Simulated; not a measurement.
## Al: the effect of target pressure

The system is Al.

```
Al
1.0
     0.00000    2.02481    2.02481
     2.02481    0.00000    2.02481
     2.02481    2.02481    0.00000
Al
1
Cartesian
  0.0000 0.0000 0.0000
```

Alike in all runs:

```yaml
Program: an electronic-structure code
Task: relaxation of cell and atoms
Functional: PBEsol
Potentials_or_basis: all-electron LAPW, scalar-relativistic
Basis_error_allowed: 0.001 eV/atom
k_mesh: 11 × 11 × 11
Occupations: fermi-dirac, width 0.05 eV
Spin: no spin polarisation
```

Each run relaxes the cell or the atoms first.

```csv
target pressure,relaxed volume (Å³/atom)
0 GPa,16.21
5 GPa,?
10 GPa,14.69
20 GPa,13.69
30 GPa,12.95
```

Task: What does the run with target pressure 5 GPa give?

Result: Relaxed volume 15.36 Å³/atom.

Worked out: In Murnaghan's law V^(-B') rises as a straight line in P. The other rows fit best with B' = 3.9, V0 = 16.21 Å³/atom and B0 = 84 GPa, which gives 15.36 Å³/atom at 5 GPa, against the run's 15.36.

Caveats: the volume moved by over 15 % (some runs).

Cost: 5 timed runs behind this (PBEsol cell relaxation) took 3.3 to 4.9 s of wall time each (median 4 s), on one thread of Intel Xeon Platinum 8488C (Sapphire Rapids). The hosts were shared, so the times are rough. The program was a development build.
